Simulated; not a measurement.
# ZrSe3 (P2_1/m): band structure with PBEsol

Aim: the band structure of ZrSe3 with PBEsol.

Everything below comes from runs of the program. Logs are shortened: lines on timing, memory, paths and dates and some standing lists are left out, and cuts for length are marked.

### Step 1. The structure

Symmetry: P2_1/m, No. 11, monoclinic system. Conventional cell: a = 5.411 Å, b = 3.749 Å, c = 9.444 Å, α = 90.00°, β = 97.48°, γ = 90.00°. Around Zr (site symmetry m) lie 8 Se at 2.72 to 2.87 Å. Se (site symmetry m) is surrounded by 1 Se at 2.34 Å. Se (site symmetry m) is surrounded by 1 Se at 2.34 Å. Around Se (site symmetry m) lie 4 Zr at 2.72 to 2.87 Å.

### Step 2. Band structure, PBEsol

File input.yaml:

```yaml
crystal:
  lattice:
    - [5.4109, 0.0, 0.0]
    - [0.0, 3.7488, 0.0]
    - [-1.2294209091, 0.0, 9.3636349901]
  atoms:
    - { symbol: Zr, position: [0.715, 0.75, 0.344] }
    - { symbol: Zr, position: [0.285, 0.25, 0.656] }
    - { symbol: Se, position: [0.112, 0.75, 0.831] }
    - { symbol: Se, position: [0.888, 0.25, 0.169] }
    - { symbol: Se, position: [0.544, 0.75, 0.826] }
    - { symbol: Se, position: [0.456, 0.25, 0.174] }
    - { symbol: Se, position: [0.238, 0.75, 0.446] }
    - { symbol: Se, position: [0.762, 0.25, 0.554] }
hamiltonian:
  xc: pbesol
  pseudopotentials: { kind: paw }
kpoints:
  mp_grid: { grid: [5, 7, 3] }
  band_path:
    path:
      - [[0.0, 0.0, 0.0], [0.0, 0.0, 0.5], [-0.4706835367, 0.0, 0.6069449041], [-0.5, 0.0, 0.5], [-0.5, 0.5, 0.5], [-0.5293164633, 0.5, 0.3930550959], [-0.5, 0.5, 0.0], [-0.5, 0.0, 0.0], [-0.5293164633, 0.0, 0.3930550959]]
      - [[-0.4706835367, 0.5, 0.6069449041], [0.0, 0.5, 0.5], [0.0, 0.5, 0.0]]
      - [[0.0, 0.0, 0.5], [0.0, 0.5, 0.5]]
    npoints: 10
scf:
  occupations: { method: fermi_dirac, width: 0.05 }
  n_extra_bands: 20
output:
  forces: true
  stress: true
  eigenvalues: true
  fatbands: true
```

Potentials or basis: built-in PAW.

Launch:

```sh
dft run input.yaml --threads 4 --pin off --max-ram 11264MiB --backend cpu --events-out ev --progress --plain --runs-dir out
```

What it wrote:

```text
Warning: RAYON_NUM_THREADS=4 ignored (pool sized by the plan → 4); use --threads N
scf.n_extra_bands = 20 over 60 filled bands (N_el = 120.0): the run solves 80 bands
Engine: dft, x86_64-unknown-linux-gnu
Pseudopotentials: kind: paw
Pseudopotential: Zr, paw, valence charge 12, recommended cutoff 420 eV (normal), Zr.paw
Pseudopotential: Se, paw, valence charge 16, recommended cutoff 420 eV (normal), Se.paw
Functional definition: PBEsol
  exchange = pbesol_x
  correlation = pbesol_c
Crystal: 8 atoms, lattice volume = 189.936 Å³
Basis set: ecut = 420 eV, 3689 PW (Γ), exchange–correlation on 80×54×128 points (8 copies of the dense FFT grid, shifted against one another)
Bands: 80, of which v1, the nominal top of the filled ones, is band 60 counted from 1 (59 counted from 0)
Symmetry: 4 space group operations
Space group: P21/m (ITA 11), of the structure as read, at distance tolerance 5.7e-5 Å
k-points: 32 of 105
Non-local potential: Zr, projectors of the file, l = 0: 3, l = 1: 2, l = 2: 2, l = 3: 2
Non-local potential: Se, projectors of the file, l = 0: 2, l = 1: 2, l = 2: 3, l = 3: 1
PAW form: soft (Blöchl's): semilocal exchange-correlation on the pseudo side does not see the compensation charge
PAW frozen core: Zr, regenerated for the run's functional, and the local potential with it (the file was generated under x = pbe(κ = 0.804, μ = 0.2195149727645171), c = pbe(β = 0.06672455060314922))
PAW frozen core: Se, regenerated for the run's functional, and the local potential with it (the file was generated under x = pbe(κ = 0.804, μ = 0.2195149727645171), c = pbe(β = 0.06672455060314922))
PAW one-centre angular grid: Zr, 590 points (default); XC on 64 Gauss nodes
PAW one-centre angular grid: Se, 590 points (default); XC on 64 Gauss nodes
Initial density: superposition of atomic densities (neutral atoms: chi_scale 0, normalization atom), corrected by the library's trained network
Initial wavefunctions: pseudopotential atomic-orbital guess
Functional: x = pbesol(κ = 0.804, μ = 0.12345679012345678), c = pbesol(β = 0.046)
SCF iter   1: F=—  HF=-40811.217894 eV  |F-HF|=—  |Δ(HF+E_count)|=         —  Δρ=4.51e-3  dr2=1.05e-1  ethr=1.77e-3  ⟨swp⟩=5.4  Hψ=9457  notcnv=0  defer=78
preconditioner: auto → Resta (q_TF=auto, 2.527 Å⁻¹)  ε∞=4.0  [insulator: Δε(μ)=0.536 eV  Ē_g=10.305 eV  σ=0.050 eV  W_gap=0.99  n_scr=52 (ndim 8)  ℏωp=17.9 eV  f_vac=0.061  D(μ)=0.01/eV (n_scr^D=0)  ε∞_Penn≈4.0]
SCF iter   2: F=—  HF=-40811.205723 eV  |F-HF|=—  |Δ(HF+E_count)|=   1.22e-2  Δρ=2.24e-3  dr2=7.73e-3  ethr=8.76e-5  ⟨swp⟩=2.0  Hψ=3229  notcnv=0  defer=360
SCF iter   3: F=—  HF=-40811.206181 eV  |F-HF|=—  |Δ(HF+E_count)|=   4.58e-4  Δρ=1.26e-3  dr2=1.99e-3  ethr=6.44e-6  ⟨swp⟩=2.0  Hψ=2672  notcnv=0  defer=360
SCF iter   4: F=—  HF=-40811.206847 eV  |F-HF|=—  |Δ(HF+E_count)|=   6.66e-4  Δρ=5.55e-4  dr2=5.09e-4  ethr=1.66e-6  ⟨swp⟩=1.8  Hψ=2599  notcnv=0  defer=360
SCF iter   5: F=—  HF=-40811.206952 eV  |F-HF|=—  |Δ(HF+E_count)|=   1.05e-4  Δρ=1.23e-4  dr2=2.93e-5  ethr=4.24e-7  ⟨swp⟩=2.0  Hψ=2866  notcnv=0  defer=360
SCF iter   6: F=—  HF=-40811.206954 eV  |F-HF|=—  |Δ(HF+E_count)|=   2.23e-6  Δρ=1.80e-5  dr2=1.06e-6  ethr=2.44e-8  ⟨swp⟩=2.0  Hψ=3030  notcnv=0  defer=360
SCF iter   7: F=-40811.206954 eV  HF=-40811.206954 eV  |F-HF|=2.87e-8  |Δ(HF+E_count)|=   3.48e-7  Δρ=5.82e-6  dr2=9.91e-8  ethr=8.33e-11  ⟨swp⟩=9.2  Hψ=13888  notcnv=0
SCF 1 converged in 7 iterations: F = -40811.206954 eV  dr2 = 9.91e-8
NSCF: frozen V_eff on 113 k-points
SCF converged after 7 iterations
Free energy (F): -40811.206954 eV
Harris-Foulkes:  -40811.206954 eV  (|F-HF|=2.87e-8)
Internal energy: -40811.206699 eV  (E = F + TS)
E sigma→0 (E₀):  -40811.206826 eV
Entropy (-TS):   -0.000255 eV (-0.032 meV/atom)
Fermi energy:    9.747617 eV
--- Per-component energies (eV) ---
  E_band       = -2471.083326
  E_kinetic    = 1379.667413
  E_local      = -16430.613728  (includes V_loc(G=0)·N_el)
  E_nonlocal   = -3394.149657
  E_hartree    = 7901.415755
  E_xc         = -943.899084
  E_vxc        = -973.132145  (∫ρ·V_xc dr)
  E_paw        = -17006.595341  (= ΣΔE_a)
  E_vpaw       = 1144.306447  (= ΣTr[D̂ρ^β])
  E_aug_tail   = -0.003560  (compensation charges beyond the density's cutoff)
  E_ewald      = -12323.410640
  E_core_change = 6.382143  (= ΣΔE_core)
  E_smearing   = -0.000255  (= −TS)
  E_closure    = -0.000000  (closes the sum)
  Σ components = -40811.206954   (vs F -40811.206954, Δ=0.00e0)
--- Forces (eV/Å), atoms counted from 1 ---
  atom   1  Zr    -0.00905486     0.00000000    -0.07556410
  atom   2  Zr     0.00905486    -0.00000000     0.07556410
  atom   3  Se    -0.26977572     0.00000000    -0.04411606
  atom   4  Se     0.26977572    -0.00000000     0.04411606
  atom   5  Se     0.25705125     0.00000000    -0.05848280
  atom   6  Se    -0.25705125    -0.00000000     0.05848280
  atom   7  Se    -0.02641764     0.00000000    -0.14180132
  atom   8  Se     0.02641764    -0.00000000     0.14180132
  max |Σ_I F_I| component: 3.47e-18 eV/Å
--- Stress (GPa, compression-positive) ---
       -0.421213      -0.000000      -0.026737
       -0.000000      -0.852287       0.000000
       -0.026737       0.000000      -0.014391
  P = ⅓ Tr σ = -0.4293 GPa (-4.293 kbar)
--- Band table (eV; the first three rows and the last of 32) ---
  k-point 0: bands = ["-39.4732", "-39.4726", "-38.4198", "-38.4198", "-38.3270", "-38.3269", "-38.3217", "-38.3217", "-38.3160", "-38.3160", "-38.2882", "-38.2882", "-38.2800", "-38.2799", "-38.1216", "-38.1215", "-38.1184", "-38.1184", "-38.1024", "-38.1024", "-38.0994", "-38.0994", "-37.4536", "-37.4521", "-37.4498", "-37.4496", "-37.4407", "-37.4393", "-37.4390", "-37.4379", "-37.4324", "-37.4321", "-17.6370", "-17.6081", "-17.5282", "-17.5215", "-17.4638", "-17.4456", "-5.4482", "-5.1228", "-3.4272", "-2.3956", "-1.5881", "-1.5661", "3.4816", "3.8401", "4.8151", "4.9659", "5.1407", "6.3250", "6.4891", "6.9790", "7.4899", "8.3812", "8.6407", "8.7836", "8.7985", "8.9022", "9.3747", "9.4842", "10.1479", "10.5313", "12.1557", "12.3558", "12.5386", "12.6467", "12.9916", "13.0443", "13.0495", "13.7184", "13.8661", "14.2731", "14.3778", "14.7941", "15.4112", "15.9923", "16.8836", "17.0695", "17.8219", "18.4454"]
  k-point 1: bands = ["-39.4732", "-39.4726", "-38.4198", "-38.4198", "-38.3270", "-38.3269", "-38.3217", "-38.3217", "-38.3160", "-38.3160", "-38.2882", "-38.2882", "-38.2800", "-38.2799", "-38.1216", "-38.1215", "-38.1184", "-38.1184", "-38.1024", "-38.1024", "-38.0994", "-38.0994", "-37.4536", "-37.4521", "-37.4498", "-37.4496", "-37.4407", "-37.4393", "-37.4390", "-37.4379", "-37.4324", "-37.4321", "-17.6370", "-17.6082", "-17.5282", "-17.5215", "-17.4638", "-17.4456", "-5.3850", "-5.2045", "-3.4010", "-2.3954", "-1.5891", "-1.5651", "3.5402", "3.8136", "4.2368", "4.9743", "5.9546", "6.3188", "6.4757", "7.0408", "7.5474", "8.1696", "8.4338", "8.7350", "8.7910", "8.8935", "9.3526", "9.4134", "10.0117", "10.6737", "12.1716", "12.3167", "12.5532", "12.6624", "12.8947", "13.0218", "13.0508", "14.0004", "14.1389", "14.3196", "14.4259", "14.7941", "15.1749", "16.2088", "16.7991", "17.4693", "17.8844", "18.4237"]
  k-point 2: bands = ["-39.4721", "-39.4716", "-38.4198", "-38.4198", "-38.3269", "-38.3269", "-38.3216", "-38.3216", "-38.3162", "-38.3161", "-38.2882", "-38.2882", "-38.2800", "-38.2799", "-38.1214", "-38.1213", "-38.1183", "-38.1183", "-38.1023", "-38.1022", "-38.0993", "-38.0993", "-37.4536", "-37.4523", "-37.4498", "-37.4497", "-37.4406", "-37.4392", "-37.4389", "-37.4380", "-37.4323", "-37.4319", "-17.6284", "-17.6045", "-17.5575", "-17.5539", "-17.4594", "-17.4430", "-5.3562", "-5.0758", "-3.3714", "-2.3867", "-1.5464", "-1.5266", "3.5945", "3.8083", "4.9151", "5.0765", "5.1607", "6.0973", "6.4013", "6.8775", "6.9731", "8.1946", "8.4379", "8.5060", "8.5418", "8.6858", "8.6922", "9.0492", "10.6641", "11.0291", "12.2840", "12.4407", "12.4582", "12.6290", "12.6860", "12.8368", "13.3218", "13.6218", "14.4328", "14.4422", "15.0415", "15.5582", "16.2772", "16.6359", "17.0038", "17.1765", "17.5394", "17.5838"]
  k-point 31: bands = ["-39.4674", "-39.4673", "-38.4158", "-38.4158", "-38.3303", "-38.3302", "-38.3204", "-38.3204", "-38.3161", "-38.3161", "-38.2891", "-38.2891", "-38.2812", "-38.2812", "-38.1206", "-38.1205", "-38.1178", "-38.1178", "-38.1018", "-38.1018", "-38.0989", "-38.0989", "-37.4535", "-37.4534", "-37.4496", "-37.4496", "-37.4397", "-37.4395", "-37.4382", "-37.4380", "-37.4316", "-37.4316", "-17.6843", "-17.6836", "-17.5869", "-17.5845", "-17.4415", "-17.4402", "-4.7169", "-4.6772", "-2.6900", "-2.5823", "-2.1798", "-2.1486", "4.4049", "4.5664", "5.4141", "5.4465", "6.0417", "6.0978", "6.2380", "6.3297", "6.4450", "6.6021", "7.4704", "7.5731", "7.6714", "7.8827", "8.1564", "8.2476", "10.3784", "10.5331", "11.8416", "12.0678", "12.2198", "12.2725", "12.6494", "12.9266", "13.5486", "13.5845", "14.2145", "14.3694", "15.5944", "16.0073", "16.5492", "16.8719", "17.3694", "17.6210", "18.2193", "18.5908"]
```

It took 12 s on 4 threads of Intel Xeon 6975P-C (Granite Rapids), shared host; peak memory 1.2 GiB.

Results:

```yaml
Free_energy: -40811.2070 eV
Pressure: -0.4 GPa
Largest_force: 0.273 eV/Å
Band_gap_on_the_k_mesh: 0.53 eV, indirect (least direct gap 0.60 eV)
Band_gap_along_the_path: 0.31 eV, indirect (least direct gap 0.60 eV)
```

Forces on the atoms (eV/Å):
```
Zr  -0.009  0.000 -0.076
Zr   0.009  0.000  0.076
Se  -0.270  0.000 -0.044
Se   0.270  0.000  0.044
Se   0.257  0.000 -0.058
Se  -0.257  0.000  0.058
Se  -0.026  0.000 -0.142
Se   0.026  0.000  0.142
```

Levels at the corners of the path, in eV from the valence-band top:
```tsv
point	band 57	band 58	band 59	band 60	band 61	band 62	band 63	band 64
Γ	-0.69	-0.58	-0.11	0.00	0.66	1.05	2.67	2.87
Y	-0.69	-0.59	-0.14	-0.09	0.51	1.21	2.68	2.84
H	-1.48	-0.78	-0.43	-0.41	0.36	0.59	1.18	1.27
C	-1.47	-0.89	-0.45	-0.42	0.34	0.56	1.17	1.27
E	-1.67	-1.67	-1.42	-1.42	0.57	0.57	2.54	2.54
M1	-1.67	-1.67	-1.41	-1.41	0.61	0.61	2.51	2.51
A	-1.82	-1.82	-1.33	-1.33	0.56	0.56	2.45	2.45
X	-0.97	-0.56	-0.37	-0.30	0.32	0.66	1.15	1.23
H1	-1.48	-0.78	-0.43	-0.41	0.36	0.59	1.18	1.27
M	-1.67	-1.67	-1.41	-1.41	0.61	0.61	2.51	2.51
D	-1.91	-1.91	-1.14	-1.14	2.44	2.44	2.83	2.83
Z	-1.70	-1.70	-1.15	-1.15	2.42	2.42	2.82	2.82
Y	-0.69	-0.59	-0.14	-0.09	0.51	1.21	2.68	2.84
D	-1.91	-1.91	-1.14	-1.14	2.44	2.44	2.83	2.83
```

Caveat: the k mesh misses the band edges, so the gap on the mesh is wider than the one along the path; this functional lacks dispersion, which binds the layers, so the pressure and a relaxed spacing across them are unreliable; the PAW data sets come from PBE, with cores solved anew for the run's functional, which leaves a small shift of forces and pressure.
